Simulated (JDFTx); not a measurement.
# AlP (F-43m) in JDFTx: settings compared

The runs below take AlP through band structure, single point, with PBEsol, r2SCAN, HLE16, BLYP, GLLB-SC.

Everything below comes from runs of JDFTx 1.7.0 (patched build). Logs are shortened: lines on timing, memory, paths and dates and some standing lists are left out, and cuts for length are marked. The log counts tension as positive stress, the text compression.

**Measured values to compare with.**

From a printed reference work, data compilation, for a bulk crystal of AlP at 4.2 K: band gap 2.505 eV (indirect).

The runs below are set against these values where they give the same quantity.

## (1) Starting point

The structure is cubic, space group F-43m (No. 216). Conventional cell: a = 5.451 Å, b = 5.451 Å, c = 5.451 Å, α = 90.00°, β = 90.00°, γ = 90.00°. P (site symmetry -43m) has 4 Al at 2.36 Å as nearest neighbours. Al (site symmetry -43m) has 4 P at 2.36 Å as nearest neighbours.

## (2) Band structure, PBEsol

Contents of bands.in:

```
lattice Face-Centered Cubic 10.3008971053
coords-type Lattice
ion P      0.7500000000     0.7500000000     0.7500000000 1
ion Al     0.0000000000     0.0000000000     0.0000000000 1

ion-species pseudo/P.upf
ion-species pseudo/Al.upf
elec-cutoff 22 176
elec-ex-corr gga-PBEsol
elec-smearing Fermi 0.0018374661
elec-n-bands 9
electronic-minimize nIterations 30 energyDiffThreshold 1e-06
davidson-band-ratio 1.3
forces-output-coords Cartesian
include path.kpoints
symmetries none
fix-electron-density run.$VAR

dump-name bands.$VAR
dump End Ecomponents EigStats BandEigs Kpoints Forces
```

Contents of path.kpoints:

```
kpoint +0.0000000000 +0.0000000000 +0.0000000000 0.020000000000
kpoint +0.0714285714 +0.0000000000 +0.0714285714 0.020000000000
kpoint +0.1428571429 +0.0000000000 +0.1428571429 0.020000000000
kpoint +0.2142857143 +0.0000000000 +0.2142857143 0.020000000000
kpoint +0.2857142857 +0.0000000000 +0.2857142857 0.020000000000
kpoint +0.3571428571 +0.0000000000 +0.3571428571 0.020000000000
kpoint +0.4285714286 +0.0000000000 +0.4285714286 0.020000000000
kpoint +0.5000000000 +0.0000000000 +0.5000000000 0.020000000000
kpoint +0.5000000000 +0.0833333333 +0.5833333333 0.020000000000
kpoint +0.5000000000 +0.1666666667 +0.6666666667 0.020000000000
kpoint +0.5000000000 +0.2500000000 +0.7500000000 0.020000000000
kpoint +0.4375000000 +0.3125000000 +0.7500000000 0.020000000000
kpoint +0.3750000000 +0.3750000000 +0.7500000000 0.020000000000
kpoint +0.3281250000 +0.3281250000 +0.6562500000 0.020000000000
kpoint +0.2812500000 +0.2812500000 +0.5625000000 0.020000000000
kpoint +0.2343750000 +0.2343750000 +0.4687500000 0.020000000000
kpoint +0.1875000000 +0.1875000000 +0.3750000000 0.020000000000
kpoint +0.1406250000 +0.1406250000 +0.2812500000 0.020000000000
kpoint +0.0937500000 +0.0937500000 +0.1875000000 0.020000000000
kpoint +0.0468750000 +0.0468750000 +0.0937500000 0.020000000000
kpoint +0.0000000000 +0.0000000000 +0.0000000000 0.020000000000
kpoint +0.0833333333 +0.0833333333 +0.0833333333 0.020000000000
kpoint +0.1666666667 +0.1666666667 +0.1666666667 0.020000000000
kpoint +0.2500000000 +0.2500000000 +0.2500000000 0.020000000000
kpoint +0.3333333333 +0.3333333333 +0.3333333333 0.020000000000
kpoint +0.4166666667 +0.4166666667 +0.4166666667 0.020000000000
kpoint +0.5000000000 +0.5000000000 +0.5000000000 0.020000000000
kpoint +0.5250000000 +0.4500000000 +0.5250000000 0.020000000000
kpoint +0.5500000000 +0.4000000000 +0.5500000000 0.020000000000
kpoint +0.5750000000 +0.3500000000 +0.5750000000 0.020000000000
kpoint +0.6000000000 +0.3000000000 +0.6000000000 0.020000000000
kpoint +0.6250000000 +0.2500000000 +0.6250000000 0.020000000000
kpoint +0.5625000000 +0.2500000000 +0.6875000000 0.020000000000
kpoint +0.5000000000 +0.2500000000 +0.7500000000 0.020000000000
kpoint +0.5000000000 +0.2916666667 +0.7083333333 0.020000000000
kpoint +0.5000000000 +0.3333333333 +0.6666666667 0.020000000000
kpoint +0.5000000000 +0.3750000000 +0.6250000000 0.020000000000
kpoint +0.5000000000 +0.4166666667 +0.5833333333 0.020000000000
kpoint +0.5000000000 +0.4583333333 +0.5416666667 0.020000000000
kpoint +0.5000000000 +0.5000000000 +0.5000000000 0.020000000000
kpoint +0.4791666667 +0.4791666667 +0.5416666667 0.020000000000
kpoint +0.4583333333 +0.4583333333 +0.5833333333 0.020000000000
kpoint +0.4375000000 +0.4375000000 +0.6250000000 0.020000000000
kpoint +0.4166666667 +0.4166666667 +0.6666666667 0.020000000000
kpoint +0.3958333333 +0.3958333333 +0.7083333333 0.020000000000
kpoint +0.3750000000 +0.3750000000 +0.7500000000 0.020000000000
kpoint +0.6250000000 +0.2500000000 +0.6250000000 0.020000000000
kpoint +0.5833333333 +0.1666666667 +0.5833333333 0.020000000000
kpoint +0.5416666667 +0.0833333333 +0.5416666667 0.020000000000
kpoint +0.5000000000 +0.0000000000 +0.5000000000 0.020000000000
```

Potentials or basis: PseudoDojo-SR-PBEsol-0.4.1-standard.

Started as:

```console
jdftx -c 1 -i bands.in -o bands.out
```

The program printed:

```text
*************** JDFTx 1.7.0 (patched build) ***************

Input parsed successfully to the following command list (including defaults):
[... the input with its defaults ...]

---------- Initializing the Grid ----------
R =
[            0      5.15045      5.15045  ]
[      5.15045            0      5.15045  ]
[      5.15045      5.15045            0  ]
unit cell volume = 273.253
G =
[  -0.609965   0.609965   0.609965  ]
[   0.609965  -0.609965   0.609965  ]
[   0.609965   0.609965  -0.609965  ]
Minimum fftbox size, Smin = [  44  44  44  ]
Chosen fftbox size, S = [  48  48  48  ]

---------- Initializing tighter grid for wavefunction operations ----------
R =
[            0      5.15045      5.15045  ]
[      5.15045            0      5.15045  ]
[      5.15045      5.15045            0  ]
unit cell volume = 273.253
G =
[  -0.609965   0.609965   0.609965  ]
[   0.609965  -0.609965   0.609965  ]
[   0.609965   0.609965  -0.609965  ]
Minimum fftbox size, Smin = [  32  32  32  ]
Chosen fftbox size, S = [  32  32  32  ]

---------- Exchange Correlation functional ----------
Initalized PBEsol GGA exchange.
Initalized PBEsol GGA correlation.

---------- Setting up pseudopotentials ----------
Width of ionic core gaussian charges (only for fluid interactions / plotting) set to 0

Reading pseudopotential file 'pseudo/P.upf':
  'P' pseudopotential, 'PBESOL' functional
  Generated using ONCVPSP code by D. R. Hamann
  5 valence electrons, 2 orbitals, 6 projectors, 1001 radial grid points, with lMax = 2
    3S    l: 0   occupation:  2.0   eigenvalue: -0.511448
    3P    l: 1   occupation:  3.0   eigenvalue: -0.201377
  Core radius for overlap checks: 1.66 bohrs.

Reading pseudopotential file 'pseudo/Al.upf':
  'Al' pseudopotential, 'PBESOL' functional
  Generated using ONCVPSP code by D. R. Hamann
  3 valence electrons, 2 orbitals, 6 projectors, 1001 radial grid points, with lMax = 2
    3S    l: 0   occupation:  2.0   eigenvalue: -0.283523
    3P    l: 1   occupation:  1.0   eigenvalue: -0.098840
  Core radius for overlap checks: 1.74 bohrs.

Initialized 2 species with 2 total atoms.

Folded 50 k-points by 1x1x1 to 50 k-points.

---------- Setting up k-points, bands, fillings ----------
No reducable k-points.
Computing the number of bands and number of electrons
Calculating initial fillings.
nElectrons:   8.000000   nBands: 9   nStates: 50

----- Setting up reduced wavefunction bases (one per k-point) -----
average nbasis = 1349.640 , ideal nbasis = 1346.769

---------- Setting up ewald sum ----------
Optimum gaussian width for ewald sums = 2.339245 bohr.
Real space sum over 1331 unit cells with max indices [  5  5  5  ]
Reciprocal space sum over 2197 terms with max indices [  6  6  6  ]

---------- Allocating electronic variables ----------
Reading n from file 'run.n' ... done
Initializing wave functions:  linear combination of atomic orbitals
Note: number of bands (9) exceeds available atomic orbitals (8)

----------- Band structure minimization -------------
Minimization will be done independently for each quantum number.

---- Minimization of quantum number:     0  [ +0.0000000 +0.0000000 +0.0000000 ]  0.040000000 ----
BandDavidson: Iter:   0  Eband: +0.104249646599494
BandDavidson: Iter:   1  Eband: +0.090931690011610  dEband: -1.331796e-02
BandDavidson: Iter:   2  Eband: +0.089096739646060  dEband: -1.834950e-03
BandDavidson: Iter:   3  Eband: +0.088653152081411  dEband: -4.435876e-04
[... 883 lines of inner loops ...]
BandDavidson: Iter:   9  Eband: +0.094348032700648  dEband: -1.296442e-06
BandDavidson: Iter:  10  Eband: +0.094347392733159  dEband: -6.399675e-07
BandDavidson: Converged (dEband<1.000000e-06)
	FillingsUpdate:  mu: +0.212045845  nElectrons: 8.000000

Dumping 'bands.eigStats' ...
	eMin: -0.240165 at state 20 ( [ +0.000000 +0.000000 +0.000000 ] spin 0 )
	HOMO: +0.184657 at state 20 ( [ +0.000000 +0.000000 +0.000000 ] spin 0 )
	mu  : +0.212046
	LUMO: +0.237051 at state 49 ( [ +0.500000 +0.000000 +0.500000 ] spin 0 )
	eMax: +0.624543 at state 49 ( [ +0.500000 +0.000000 +0.500000 ] spin 0 )
	HOMO-LUMO gap: +0.052394
	Optical gap  : +0.118137 at state 0 ( [ +0.000000 +0.000000 +0.000000 ] spin 0 )
Done!
[note: mu, HOMO and LUMO in a band run belong to the points of the path alone and aren't those of the crystal]
```

Run time: 10 s. Hardware: 1 thread of Arm Neoverse V1, shared host; peak memory 0.09 GiB.

Results:

```yaml
Band_gap_along_the_path: 1.43 eV, indirect (least direct gap 3.21 eV)
```

Levels at the corners of the path, in eV from the valence-band top:
```
point  band 2  band 3  band 4  band 5  band 6
    Γ    0.00    0.00    0.00    3.21    4.51
    X   -5.36   -2.14   -2.14    1.43    2.37
    W   -4.95   -3.24   -2.88    4.22    5.91
    K   -5.07   -3.50   -1.76    2.31    5.04
    Γ    0.00    0.00    0.00    3.21    4.51
    L   -5.61   -0.77   -0.77    2.74    4.74
    U   -5.07   -3.50   -1.76    2.31    5.04
    W   -4.95   -3.24   -2.88    4.22    5.91
    L   -5.61   -0.77   -0.77    2.74    4.74
    K   -5.07   -3.50   -1.76    2.31    5.04
    U   -5.07   -3.50   -1.76    2.31    5.04
    X   -5.36   -2.14   -2.14    1.43    2.37
```

## (3) Band structure, r2SCAN

Changes to bands.in since step 2:

```diff
@@ -1,2 +1,6 @@
-lattice Face-Centered Cubic 10.3008971053
+lattice \
+    0.0000000000     2.7255000000     2.7255000000 \
+    2.7255000000     0.0000000000     2.7255000000 \
+    2.7255000000     2.7255000000     0.0000000000
+latt-scale 1.889726124626 1.889726124626 1.889726124626
 coords-type Lattice
@@ -7,6 +11,6 @@
 ion-species pseudo/Al.upf
-elec-cutoff 22 176
-elec-ex-corr gga-PBEsol
+elec-cutoff 40 320
+elec-ex-corr mgga-x-r2scan mgga-c-r2scan
 elec-smearing Fermi 0.0018374661
-elec-n-bands 9
+elec-n-bands 14
 electronic-minimize nIterations 30 energyDiffThreshold 1e-06
```

path.kpoints is that of step 2.

Potentials or basis: SG15-PBE-1.2.

Started as:

```console
jdftx -c 1 -i bands.in -o bands.out
```

Run time: 2.9 min. Hardware: 1 thread of Arm Neoverse V1, shared host; peak memory 0.11 GiB.

The run converged. Its results:

| Item | Value |
| --- | --- |
| Band gap along the path | 1.88 eV, indirect (least direct gap 3.88 eV) |

Levels at the corners of the path, in eV from the valence-band top:
```
point  band 5  band 6  band 7  band 8  band 9  band 10  band 11  band 12
    Γ  -12.10    0.00    0.00    0.00    3.88     5.07     5.07     5.07
    X   -9.67   -5.47   -2.18   -2.18    1.88     2.85    12.07    12.07
    W   -9.62   -5.04   -3.30   -2.89    4.69     6.52     6.69     6.99
    K   -9.70   -5.16   -3.54   -1.79    2.79     5.59     9.15     9.46
    Γ  -12.10    0.00    0.00    0.00    3.88     5.07     5.07     5.07
    L  -10.36   -5.71   -0.79   -0.79    3.30     5.27     5.27     8.92
    U   -9.70   -5.16   -3.54   -1.79    2.79     5.59     9.15     9.46
    W   -9.62   -5.04   -3.30   -2.89    4.69     6.52     6.69     6.99
    L  -10.36   -5.71   -0.79   -0.79    3.30     5.27     5.27     8.92
    K   -9.70   -5.16   -3.54   -1.79    2.79     5.59     9.15     9.46
    U   -9.70   -5.16   -3.54   -1.79    2.79     5.59     9.15     9.46
    X   -9.67   -5.47   -2.18   -2.18    1.88     2.85    12.07    12.07
```

## (4) Band structure, HLE16

Changes to bands.in since step 3:

```diff
@@ -11,6 +11,6 @@
 ion-species pseudo/Al.upf
-elec-cutoff 40 320
-elec-ex-corr mgga-x-r2scan mgga-c-r2scan
+elec-cutoff 22 176
+elec-ex-corr gga-hle16
 elec-smearing Fermi 0.0018374661
-elec-n-bands 14
+elec-n-bands 9
 electronic-minimize nIterations 30 energyDiffThreshold 1e-06
```

path.kpoints is that of step 3.

Potentials or basis: PseudoDojo-SR-PBE-0.5-standard.

Started as:

```console
jdftx -c 1 -i bands.in -o bands.out
```

Run time: 11 s. Hardware: 1 thread of Arm Neoverse V1, shared host; peak memory 0.11 GiB.

Results (log left out):

```yaml
Band_gap_along_the_path: 2.64 eV, indirect (least direct gap 3.88 eV)
```

Levels at the corners of the path, in eV from the valence-band top:
```
point  band 1  band 2  band 3  band 4  band 5  band 6
    Γ  -11.35    0.00    0.00    0.00    3.88    4.92
    X   -9.19   -5.07   -1.94   -1.94    2.64    3.17
    W   -9.16   -4.75   -2.81   -2.46    5.16    6.11
    K   -9.23   -4.82   -3.01   -1.60    3.31    5.71
    Γ  -11.35    0.00    0.00    0.00    3.88    4.92
    L   -9.81   -5.14   -0.73   -0.73    3.36    5.34
    U   -9.23   -4.82   -3.01   -1.60    3.31    5.71
    W   -9.16   -4.75   -2.81   -2.46    5.16    6.11
    L   -9.81   -5.14   -0.73   -0.73    3.36    5.34
    K   -9.23   -4.82   -3.01   -1.60    3.31    5.71
    U   -9.23   -4.82   -3.01   -1.60    3.31    5.71
    X   -9.19   -5.07   -1.94   -1.94    2.64    3.17
```

Caveat: the top bands aren't converged at some points of the path; the potentials were made for a functional far from this one.

(Continued in part 2 of 2.)
